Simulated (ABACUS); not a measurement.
Runs of ABACUS 3.10.1 on SiC (Moissanite 3C). Symmetry: F-43m, No. 216, cubic system. The conventional cell has a = 4.358 Å, b = 4.358 Å, c = 4.358 Å, α = 90.00°, β = 90.00°, γ = 90.00°. Si (site symmetry -43m) has 4 C at 1.89 Å as nearest neighbours. Around C (site symmetry -43m) lie 4 Si at 1.89 Å. 

```tsv
task	level	potentials or basis	cell	k mesh	cutoff (eV)	path	points for each segment of the path	SCF threshold on the density	eigensolver	symmetry key	gap on the mesh (eV)	pressure (GPa)	V0 of scaled cells (Å³/atom)	relaxed volume (Å³/atom)	B0 (GPa)
single point	revPBE	SPMS ONCV 1.0 PBE, plane waves	as given	8 × 8 × 8	1116	-	-	1e-08	dav	1	1.40	3.9	-	-	-
single point	rPW86PBE	PseudoDojo NC SR 0.5 PBE stringent, plane waves	as given	8 × 8 × 8	1116	-	-	1e-08	dav	1	1.65	8.8	-	-	-
relaxation of cell and atoms	TPSS	SG15 ONCV 1.2 PBE, plane waves	relaxed	6 × 6 × 6	1293	-	-	1e-08	dav	1	(a)	0.0	-	10.45	-
single point	r2SCAN	SG15 ONCV 1.2 PBE, DZP LCAO (the cutoffs set its grid)	as given	7 × 7 × 7	1361	-	-	1e-07	genelpa	1	1.94	(b)	-	-	-
single point	SCAN	SG15 ONCV 1.2 PBE, DZP LCAO (the cutoffs set its grid)	as given	7 × 7 × 7	1361	-	-	1e-07	genelpa	1	1.94	(c)	-	-	-
equation of state	B86bPBE	unnamed-code NC PBE, plane waves	as given	8 × 8 × 8	1116	-	-	1e-08	dav	1	-	-	10.54	-	210
single point	BP86	SPMS ONCV 1.0 PBE, plane waves	as given	8 × 8 × 8	1116	-	-	1e-08	dav	1	(d)	4.9	-	-	-
equation of state	revPBE	SPMS ONCV 1.0 PBE, plane waves	as given	8 × 8 × 8	1116	-	-	1e-08	dav	1	-	-	10.54	-	209
relaxation of cell and atoms	rPW86PBE	PseudoDojo NC SR 0.5 PBE stringent, plane waves	relaxed	8 × 8 × 8	1116	-	-	1e-08	dav	1	1.68	0.0	-	10.78	-
```

Alike in all rows: no spin polarisation; smearing fermi-dirac 0.05 eV.

Question: Estimate the missing entries.

Answer: (a) 1.48; (b) 5.9; (c) 5.7; (d) 1.46.

Caveats: the potentials were made for another functional, which shifts forces and pressure; the atomic orbitals were generated for these runs and aren't a published set (some runs); an odd mesh through Γ misses points on the zone boundary, where band edges often lie (some runs); the basis of atomic orbitals isn't converged, which shifts pressures, moduli and gaps (some runs).

Run times: 8 of the runs behind this (ABACUS; inputs of 2 atoms) took 5.2 to 36 s of wall time each (median 10 s), on 4 MPI ranks of various Intel Xeon processors. Of these: BP86 band structure, 5.2 s; rPW86PBE band structure, 5.6 s; r2SCAN band structure, 9.5 s; SCAN band structure, 11 s; rPW86PBE cell relaxation, 16 s; TPSS cell relaxation, 36 s. The times give a sense of scale, and aren't a controlled comparison. The hosts were shared with other jobs, which can slow a run.
